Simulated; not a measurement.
Theory: DFT PBE, scalar-relativistic, plane waves, PAW. Settings: cutoff 420 eV, Γ-centred meshes spaced at most about 0.3 Å⁻¹, and about 0.25 Å⁻¹ or finer for metals (2π included), Gaussian smearing. No spin polarisation.

Temperature and zero-point effects are left out.

Question: Which of these relaxed structures of Bi2Se3 is the lowest in energy?
A.

```
Bi Se
1.0
     4.17356    0.00000    0.00000
    -2.08678    3.61441    0.00000
     0.00000    0.00000   11.37878
Bi Se
2 3
Direct
  0.00000 0.00000 0.17536
  0.00000 0.00000 0.82464
  0.33333 0.66667 0.00000
  0.66667 0.33333 0.31309
  0.66667 0.33333 0.68691
```

B.

```
Bi Se
1.0
    -2.57803    2.57803    5.80339
     2.57803   -2.57803    5.80339
     2.57803    2.57803   -5.80339
Bi Se
2 3
Direct
  0.75000 0.25000 0.50000
  0.25000 0.75000 0.50000
  0.50000 0.00000 0.50000
  0.00000 0.50000 0.50000
  0.50000 0.50000 0.00000
```

C.

```
Bi Se
1.0
     4.18493    0.00000    0.00000
    -2.09246    3.62425    0.00000
     0.00000    0.00000   10.68594
Bi Se
2 3
Direct
  0.66667 0.33333 0.81748
  0.33333 0.66667 0.18252
  0.66667 0.33333 0.32910
  0.33333 0.66667 0.67090
  0.00000 0.00000 0.00000
```

Answer: C. The next of these, A, lies 15 meV/atom higher. Forms: C P-3m1; A P-6m2; B I4/mmm. Counting Se atoms around Bi (those within 1.25 times the shortest such distance or 1.15 times the sum of covalent radii, 1.27 where that leaves under three): C has Bi 6; A has Bi 6; B has Bi 2. B holds Se–Se nets (shortest 2.58 Å) (bonds between like non-metal atoms; other contacts aren't counted). All come from invented guesses. The lowest form computed isn't among them: it has the tetradymite type, space group R-3m (No. 166), 31.9 Å³/atom, is reached from a cell as deposited in COD and lies 1 meV/atom below the best shown.

The k mesh leaves some 4 meV/atom of noise in the energy of each metallic cell. Weakly bound directions are ill-defined at this level, which has no dispersion term (P-3m1, P-6m2), and this can change margins and order among such cells. Spin–orbit coupling, which can matter for Bi, is left out. Cells relaxed within their symmetry can be saddle points. Some types were kept out of the candidates beforehand, so the set may lack a known form.
